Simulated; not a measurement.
**Ni: the effect of functional**

Crystal: Ni.

```xyz
2
Lattice="2.4960 0.0000 0.0000 -1.2480 2.1616 0.0000 0.0000 0.0000 4.1527" Properties=species:S:1:pos:R:3 pbc="T T T"
Ni    1.2480    0.7205    3.1145
Ni    0.0000    1.4411    1.0382
```

This isn't the form of Ni at room conditions, which is fcc.

The cell isn't the ideal one: volume scaled by 1.06.

Alike in all runs:

```yaml
Program: an electronic-structure code
Task: single point
Potentials_or_basis: all-electron LAPW, scalar-relativistic
Cutoff: 308 eV (chosen from the basis error)
Basis_error_allowed: 0.001 eV/atom
k_mesh: 12 × 12 × 7
Occupations: fermi-dirac, width 0.05 eV
Spin: collinear spin, ferromagnetic start
Starting_moments: "[1.0, 1.0] μB"
```

**Question.** One run gave: pressure -13.7 GPa; moment 1.35 μB. Which functional did it use?
A. LDA
B. PBEsol
C. r2SCAN

**Answer.** B.

```csv
functional,pressure (GPa),moment (μB)
LDA,-20.8,1.29
PBEsol,-13.7,1.35
r2SCAN,-10.8,1.55
```

Wall-clock times with 2 atoms in the input: LDA single point, 33 s; PBEsol single point, 37 s; r2SCAN single point, 86 s. They ran on 2 threads of AMD EPYC 7R43 (Zen 3). This isn't a like-for-like benchmark. The hosts were shared, so the times are rough. The program was a development build.
